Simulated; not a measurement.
## SnPbO₃: a film clamped to a substrate

The calculation used an electronic-structure code, DFT PBE, scalar-relativistic, plane waves, PAW. The runs took a 420 eV cutoff, a Γ-centred 8×8×8 mesh and Gaussian smearing (0.05 eV). Spin–orbit coupling is left out, which matters for the heavy elements here. No spin polarisation. Energies are free energies at this smearing, counted from the undisturbed cell; pressure is positive in compression.

The undisturbed cell (as given, not relaxed at this level; it stands at -0.5 GPa, and it needn't be the usual structure):

```
Sn Pb O
1.0
     4.12767    0.00000    0.00000
     0.00000    4.12767    0.00000
     0.00000    0.00000    4.12767
Sn Pb O
1 1 3
Direct
  0.50000 0.50000 0.50000
  0.00000 0.00000 0.00000
  0.50000 0.50000 0.00000
  0.50000 0.00000 0.50000
  0.00000 0.50000 0.50000
```

The cell (5 atoms, V0 = 70.33 Å³) is strained by p along both x and y and by q along z, fractional coordinates fixed. τp = (1/V0) ∂E/∂p = (σxx + σyy)(1 + p)(1 + q) and τq = (1/V0) ∂E/∂q = σzz(1 + p)², with tension positive.

```csv
p,q,ΔE (meV/atom),τp (GPa),τq (GPa)
0.000,0.000,0.00,0.93,0.47
-0.030,0.000,27.98,-23.51,-5.23
0.030,0.000,26.83,18.44,5.32
0.000,-0.030,10.09,-4.66,-8.60
0.000,0.030,10.31,5.91,7.00
```

Problem. Get the second derivatives of the energy density.

Solution. Central differences give A = ∂τp/∂p = 699 GPa (C11 + C22 + 2 C12), C = ∂τq/∂q = 260 GPa (C33) and the cross term B = ∂τq/∂p = 176 GPa (C13 + C23); ∂τp/∂q = 176 GPa must equal B, and any difference shows higher-order terms. Steps this large leave an error of some per cent of A or C in all of these, which can swamp a small B. The ions are clamped. In a cubic crystal C11 = C = 260, C12 = B/2 = 88 GPa and A should be 2(C11 + C12) = 696 GPa; the bulk modulus is (C11 + 2 C12)/3 = 145 GPa.

Problem. A film of this crystal grows with z along the normal on a substrate that imposes p. How does its thickness respond, and what does the misfit cost?

Solution. Count p and q from the stress-free cell. A free surface needs τq = 0, so q = −(B/C) p = -0.68 p. The energy density left is (A − B²/C) p²/2 = M p², with the biaxial modulus M = 290 GPa; a misfit of 1 % costs 2.55 meV/atom, against 3.07 meV/atom if the thickness were held.

At p = -0.030 the energies along q are 54.0 (q = -0.030), 37.8 (q = -0.015), 28.0 (q = 0.000), 23.7 (q = 0.015), 24.1 (q = 0.030) meV/atom.

Problem. Does the linear rule hold at this misfit?

Solution. A parabola through the lowest point and its neighbours has its minimum at q = 0.021, 23.3 meV/atom. With the stress left in the starting cell, τp0 and τq0, linear elasticity gives q = −(τq0 + Bp)/C = 0.019 and E = V0(τp0 p + τq0 q + Ap²/2 + Bpq + Cq²/2)/N = 21.3 meV/atom. The two agree within a tenth in energy.

The gap closes along the scan, which can put kinks into the curve.

Symmetry holds off the tilts and polar distortions that many cubic perovskites undergo.

Timing: 11 of the runs behind this (PBE single point; inputs of 5 atoms) took 2 to 4.6 s of wall time each (median 3.8 s), on one thread (processor not recorded). Launch command: `dft run input.yaml --threads 1 --pin off --max-ram 1228MiB --backend cpu --events-out ev --progress --plain --runs-dir out`. The program was a development build.
